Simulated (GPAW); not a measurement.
Crystal: SiC (Moissanite).

```
Si C
1.0
     3.07600    0.00000    0.00000
    -1.53800    2.66389    0.00000
     0.00000    0.00000    5.04800
Si C
2 2
Direct
  0.66667 0.33333 0.50000
  0.33333 0.66667 0.00000
  0.66667 0.33333 0.88500
  0.33333 0.66667 0.38500
```

| Item | Value |
| --- | --- |
| Program | GPAW 26.7.0 |
| Task | relaxation of cell and atoms |
| Functional | r4SCAN |
| Potentials or basis | GPAW PAW data sets (gpaw-data 1.2.1) |
| Cutoff | 800 eV |
| Basis | pw |
| k mesh | 7 × 7 × 4 |
| Occupations | fermi-dirac, width 0.05 eV |
| Spin | no spin polarisation |

At the start: pressure 1.4 GPa; volume 10.34 Å³/atom.

**Question.** How do energy, volume and symmetry change on relaxing?

**Answer.** Over 14 steps the energy falls by 10.3 meV/atom and the volume is 10.39 Å³/atom (+0.5 %); space group P6_3mc (No. 186, to 0.05 Å).

The path:
```
step  energy change (eV)  largest force (eV/Å)  pressure (GPa)  volume (Å³)
   1              0.0000                0.8236            1.36        41.36
   2             -0.0275                0.4712            0.92        41.40
   3             -0.0388                0.0952            0.50        41.46
   4             -0.0392                0.0334            0.45        41.47
   5             -0.0394                0.0481            0.35        41.49
   6             -0.0402                0.0612           -0.14        41.59
   7             -0.0404                0.0418           -0.33        41.63
   8             -0.0406                0.0284           -0.40        41.64
   9             -0.0407                0.0447           -0.36        41.64
  10             -0.0410                0.0554           -0.18        41.62
  11             -0.0412                0.0441            0.09        41.58
  12             -0.0413                0.0183            0.25        41.55
  13             -0.0413                0.0015            0.23        41.56
  14             -0.0414                0.0085            0.15        41.57
```

Final structure:
```
Si C
1.0
     3.08064    0.00000    0.00000
    -1.54032    2.66791    0.00000
     0.00000    0.00000    5.05806
Si C
2 2
Cartesian
  1.5403 0.8893 2.5770
  0.0000 1.7786 0.0480
  1.5403 0.8893 4.4800
  0.0000 1.7786 1.9509
```

Caveat: the real-space grid changes only in steps as the cell moves; the PAW data sets were made with another functional, which shifts forces and pressure a little.

Time and hardware: the r4SCAN cell relaxation behind this (4 atoms in its input) took 14 min of wall time on one thread of Intel Xeon 6975P-C (Granite Rapids). The host was shared, so the time is rough.
